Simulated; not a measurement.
AgAu:

```
Au Ag
1.0
     1.45759    0.84154    4.73064
    -1.45759    0.84154    4.73064
     0.00000   -1.68308    4.73064
Au Ag
1 1
Direct
  0.50000 0.50000 0.50000
  0.00000 0.00000 0.00000
```

The cell comes from a database or a generator and needn't be the stable form of this composition.

Program: an electronic-structure code. Alike in all runs: potentials or basis built-in PAW; no spin polarisation; cell as given; smearing fermi-dirac 0.05 eV. Hardware: 2 threads of Intel(R) Xeon(R) Processor @ 2.50GHz (Skylake/Cascade Lake), with other jobs on the host.

Question: Order these runs on this cell by their wall time, lowest first.
A. task projected density of states; level r2SCAN0; k mesh 6 × 6 × 6; cutoff (eV) 500; mesh quality coarse
B. task projected density of states; level LDA; k mesh 6 × 6 × 6; cutoff (eV) 420; mesh quality coarse
C. task band structure; level PBEsol; k mesh 11 × 11 × 11; cutoff (eV) 420; points for each segment of the path 14; mesh quality not flagged

Answer: B (4.5 s), C (12 s), A (99 s).

Caveats: some runs use coarse meshes.

Not every run made on this cell is shown here.
